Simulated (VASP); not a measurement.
BaZn2As2:

```xyz
5
Lattice="-2.0538 2.0538 6.8110 2.0538 -2.0538 6.8110 2.0538 2.0538 -6.8110" Properties=species:S:1:pos:R:3 pbc="T T T"
Ba    0.0000    0.0000    0.0000
Zn    0.0000    2.0538    3.4055
Zn    2.0538    0.0000    3.4055
As    0.0000    0.0000    8.6991
As    0.0000    0.0000    4.9228
```

The cell is a database's computed one.

* Program: VASP 6.6.1
* Task: relaxation of cell and atoms
* Functional: LDA
* Potentials or basis: VASP PAW LDA potentials, release 64 (Ba_sv, Zn, As)
* Cutoff: 600 eV
* k mesh: 12 × 12 × 12
* Occupations: gaussian, width 0.03 eV
* Spin: no spin polarisation

At the start: pressure -3.0 GPa; volume 22.98 Å³/atom.

**Question.** Where does the relaxation end?

**Answer.** Over 11 steps the energy falls by 13.4 meV/atom and the volume is 21.67 Å³/atom (-5.7 %); space group I4/mmm (No. 139, to 0.05 Å).

Step by step:
```csv
step,energy change (eV),largest force (eV/Å),pressure (GPa),volume (Å³)
1,0.0000,0.0308,-3.02,114.92
2,-0.0503,0.3779,0.95,107.85
3,-0.0548,0.2991,0.06,109.33
4,-0.0618,0.1863,0.03,108.95
5,-0.0665,0.0152,0.08,108.26
6,-0.0665,0.0078,0.06,108.29
7,-0.0670,0.0081,-0.01,108.44
8,-0.0670,0.0082,-0.13,108.61
9,-0.0671,0.0083,-0.10,108.55
10,-0.0671,0.0140,0.04,108.29
11,-0.0672,0.0070,-0.03,108.37
```

Final structure:
```
Ba Zn As
1.0
    -2.02383    2.02383    6.61459
     2.02383   -2.02383    6.61459
     2.02383    2.02383   -6.61459
Ba Zn As
1 2 2
Direct
  0.00000 0.00000 0.00000
  0.75000 0.25000 0.50000
  0.25000 0.75000 0.50000
  0.63569 0.63569 0.00000
  0.36431 0.36431 0.00000
```

Timing: the LDA cell relaxation behind this (5 atoms in its input) took 44 min on one MPI rank of Intel Xeon 6975P-C (Granite Rapids). Command: `mpirun -np 1 vasp_std > vasp.out`. The host was shared, so the time is rough.
